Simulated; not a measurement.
**Relaxing OsO₂**

These are results of an electronic-structure code, DFT PBE, scalar-relativistic, plane waves, PAW, not measurements. Run with 420 eV cutoff, 8×8×12 k-mesh, Gaussian smearing of 0.10 eV, no spin polarisation.

What was changed: biaxial strain in the a-b plane, c and atoms relaxed: -6.0 %.

Spin–orbit coupling is left out, which can shift energies with elements as heavy as these.

Command:

```bash
dft run input.yaml --threads 1 --pin off --max-ram 2560MiB --backend cpu --events-out ev --progress --plain --runs-dir out
```

Input:

```yaml
crystal:
  lattice:
    - [4.2382906139, 0.0, 0.0]
    - [0.0, 4.2382906139, 0.0]
    - [0.0, 0.0, 3.3209642843]
  atoms:
    - { symbol: Os, position: [0.0, 0.0, 0.0] }
    - { symbol: Os, position: [0.5, 0.5, 0.5] }
    - { symbol: O, position: [0.3123335154, 0.3123335154, 0.0] }
    - { symbol: O, position: [0.1876664846, 0.8123335154, 0.5] }
    - { symbol: O, position: [0.8123335154, 0.1876664846, 0.5] }
    - { symbol: O, position: [0.6876664846, 0.6876664846, 0.0] }
basis:
  ecutwfc: 420
kpoints:
  mp_grid: { grid: [8, 8, 12] }
hamiltonian:
  xc: pbe
scf:
  occupations: { method: gaussian, width: 0.1 }
output:
  forces: true
  stress: true
  eigenvalues: true
  write_density: true
  write_potential: true
  elf: true
  volumetric_format: npy
relax:
  adjacent_minimum: "off"
  f_tol: 0.008
  max_steps: 40
  cell: { stress_tol: 0.015, fix: [a, b, gamma] }
```

F is the free energy. Steps run on the plane waves of an earlier cell, but the last one, and at times one on the way, on a freshly chosen basis, so a repeated geometry can differ a little in energy. The held parts of the cell keep their stress, so P needn't end at zero.

Steps:

```
step F − F(1) (eV) largest force component (eV/Å) V (Å³/atom) P (GPa)
   1         0.0000                           0.402        9.942    25.51
   2        -0.0129                           0.061        9.973    23.54
   3        -0.0145                           0.002        9.953    24.33
   4        -0.0145                           0.000        9.952    24.39
   5        -0.0148                           0.000        9.952    24.39
```

Relaxed structure:

```
CELL_PARAMETERS angstrom
4.23829 0.00000 0.00000
0.00000 4.23829 0.00000
0.00000 0.00000 3.32406
ATOMIC_POSITIONS crystal
Os 0.00000 0.00000 0.00000
Os 0.50000 0.50000 0.50000
O 0.31453 0.31453 0.00000
O 0.18547 0.81453 0.50000
O 0.81453 0.18547 0.50000
O 0.68547 0.68547 0.00000
```

Symmetry: P4_2/mnm, No. 136, tetragonal system. Conventional cell: a = 4.238 Å, b = 4.238 Å, c = 3.324 Å, α = 90.00°, β = 90.00°, γ = 90.00°. Os (site symmetry mmm) has 6 O at 1.89 to 2.00 Å as nearest neighbours. O (site symmetry m2m) has 3 Os at 1.89 to 2.00 Å as nearest neighbours.

The run converged. Time: 47 s on 1 thread of Arm Neoverse V2 (shared host), peak memory 0.44 GiB.